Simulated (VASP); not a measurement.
Set up this calculation in VASP 6.6.1, as the native input.

| Item | Value |
| --- | --- |
| Task | single point |
| Functional | PBE |
| Potentials or basis | VASP PAW PBE potentials, release 64 (Cs_sv, H) |
| Cutoff | 520 eV |
| k mesh | 6 × 6 × 4 |
| Occupations | gaussian, width 0.02 eV |
| Spin | no spin polarisation |
| Dipole correction | no |
| Further INCAR settings | ALGO = Fast; EDIFF = 1e-06; NBANDS = 18 |

The structure of CsH lies in POSCAR:

```
CsH
1.0
    3.1521745943      3.1521745943      0.0000000000
   -3.1521745943      3.1521745943      0.0000000000
    0.0000000000      0.0000000000      6.5102054886
Cs H
2 2
Direct
    0.0000000000      0.0000000000      0.0000000000
    0.5000000000      0.5000000000      0.5000000000
    0.5000000000      0.5000000000      0.0000000000
    0.0000000000      0.0000000000      0.5000000000
```

The cell isn't the ideal one: biaxial strain in the a-b plane, c and atoms relaxed: -2.0 %.

These files were run (other wordings do the same):

INCAR

```
PREC = Accurate ; ENCUT = 520
EDIFF = 1E-6 ; ISMEAR = 0
SIGMA = 0.02 ; LREAL = F
LASPH = T ; NELM = 100
ALGO = Fast ; ISIF = 2
LWAVE = F ; LCHARG = F
GGA = PE ; NBANDS = 18
```

KPOINTS

```
regular mesh
0
Gamma
  6 6 4
```

Potentials or basis: VASP PAW PBE potentials, release 64 (Cs_sv, H).

Command:

```sh
$ cat potpaw_PBE.64/Cs_sv/POTCAR potpaw_PBE.64/H/POTCAR > POTCAR
$ mpirun -np 1 vasp_std > vasp.out
```

Results of the run:

- Pressure: 0.3 GPa
- Band gap on the k mesh: 2.31 eV

Caveat: spin-orbit coupling is left out, which moves the levels of the heavy elements.

Wall time 26 s on 1 thread of Intel(R) Xeon(R) 6975P-C (Granite Rapids), on a shared host, peak memory 0.26 GiB.
